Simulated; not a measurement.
## HfPt: pressure against volume scale

Results calculated with an electronic-structure code, not measured. Periodic Kohn-Sham DFT of a crystal at fixed atoms, scaled to volume_scale times the given cell; pressure positive in compression, energy less spherical unpolarised free atoms, largest_vzz the field gradient of largest size among the nuclei.

The cell before it is scaled or strained (space group Pm-3m, No. 221):
```
HfPt
1.0
      3.2300     0.0000     0.0000
      0.0000     3.2300     0.0000
      0.0000     0.0000     3.2300
Hf Pt
1 1
Direct
  0.00000 0.00000 0.00000
  0.50000 0.50000 0.50000
```

Settings of every row: method frozen-core PAW; functional PBE; relativity scalar; k mesh 11x11x11; filling fermi-dirac; smearing width 0.03 eV; wave cutoff 420 eV; paw set soft_2.

Atom start moment: 0 on all atoms.

Limits: all rows lie far from zero pressure; no spin-orbit coupling on heavy atoms.

```
row  volume scale  V (Å³/atom)  pressure (GPa)
  1          0.95       16.007               ?
  2          0.96       16.175          32.576
  3         0.975       16.428          28.002
  4          0.98       16.512          26.558
  5             1       16.849          21.146
  6          1.02       17.186          16.226
  7         1.025        17.27          15.064
  8          1.04       17.523          11.722
  9          1.05       17.692            9.61
```

Question: what pressure should row 1 give?

Worked fit of pressure. Take u = (V_r/V)^(2/3) − 1 with V_r = 17.017 Å³ an atom, which is twice the finite (Eulerian) strain; such expansions in the strain, on which the Birch-Murnaghan equation of state is built, carry the rest volume and the bulk modulus. The shown rows have u = 0.03441, 0.02376, 0.02029, 0.00664, -0.00657, -0.00979, -0.01934, -0.0256. Least squares give pressure = 18.6326 + 372.354 × u + 850.29 × u² + 3023 × u³ GPa; a parabola predicts inner rows, each left out in turn, worse (root mean square 0.022 against 0.0059 GPa). The rows lie off it by 0.001, 0.002, -0.005, 0.003, 0.004, -0.002, -0.005, 0.003 (root mean square 0.0034 GPa). The withheld row has u = 0.04163, so the fit gives 18.6326 + 372.354 × (0.04163) + 850.29 × (0.04163)² + 3023 × (0.04163)³ = 35.825 GPa.

The calculation gave 35.849 GPa. The fit lies 0.024 GPa (0.091 % of the column's range) below it; its largest miss of a shown row is 0.005 GPa. This row lies beyond the range of the fit.

Timing: 9 timed runs behind this (inputs of 2 atoms) took 3.2 to 12 s of wall time each (median 4.7 s), on one thread of Intel Xeon 6975P-C (Granite Rapids), where recorded. Launch command of the longest: `dft run input.yaml --threads 1 --pin off --max-ram 2048MiB --backend cpu --events-out ev --progress --plain --runs-dir out`. Some hosts were shared, so the times are rough. The program was a development build.
